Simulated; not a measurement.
# Which element?

Cell vectors (Å):

```
0.0000 3.2334 3.2334
3.2334 0.0000 3.2334
3.2334 3.2334 0.0000
```

```json
{"atom": "Na", "a": "0.0000", "b": "0.0000", "c": "0.0000"}
{"atom": "X", "a": "0.5000", "b": "0.5000", "c": "0.5000"}
```

Computed with r²SCAN, all-electron LAPW, scalar-relativistic. k mesh 8×8×8, strains of ±0.005, fixed occupations.

Elastic constants of a crystal by Kohn-Sham DFT: slopes of the stress over finite engineering strains of the given cell, Voigt indices, Cartesian axes as in the cell vectors.

| index | elastic (GPa) |
| --- | --- |
| 11 | 35 |
| 12 | 7.9 |
| 44 | 8.1 |

**Question.** All X atoms are one element. Which one was computed?

**Answer.** I; the crystal is NaI (Fm-3m).

Time and hardware: the r2SCAN elastic-constant run behind this took 48 s (wall time) on one thread of AMD EPYC 7R43 (Zen 3). Shared host; development build.
